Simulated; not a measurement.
A plane-wave DFT run (scalar-relativistic PAW potentials unless the input names others): input and command.

```yaml
crystal:
  lattice:
    - [4.3891616668, 0.0, 0.0]
    - [0.0, 5.3577863592, 0.0]
    - [0.0, 0.0, 3.3544833832]
  atoms:
    - { symbol: Fe, position: [0.0, 0.0, 0.0], spin: 2.0 }
    - { symbol: Fe, position: [0.5, 0.5, 0.5] }
    - { symbol: S, position: [0.2053942802, 0.3752536072, 0.0] }
    - { symbol: S, position: [0.2946057198, 0.8752536072, 0.5] }
    - { symbol: S, position: [0.7946057198, 0.6247463928, 0.0] }
    - { symbol: S, position: [0.7053942802, 0.1247463928, 0.5] }
basis:
  ecutwfc: 420
kpoints:
  mp_grid: { grid: [6, 4, 8] }
hamiltonian:
  xc: pbe
  dispersion: d3bj
scf:
  occupations: { method: gaussian, width: 0.02 }
  max_iter: 75
output:
  forces: true
  eigenvalues: true
  stress: true
```

```bash
dft run input.yaml --threads 2 --pin off --max-ram 5120MiB --backend cpu --events-out ev --progress --plain --runs-dir out
```

Question: What will the program do with this input?

Answer: The program refuses it, because of a moment without spin polarisation (crystal.atoms[0].spin: not typed → 2.0). Without that key it is accepted.

Abridged log:
```
Error: inconsistent input (magnetization.spin_polarized): false but per-atom `spin:`, `per_species`, `initial_magnetization`, `magnetic_field`, or `spin_locking` is set
```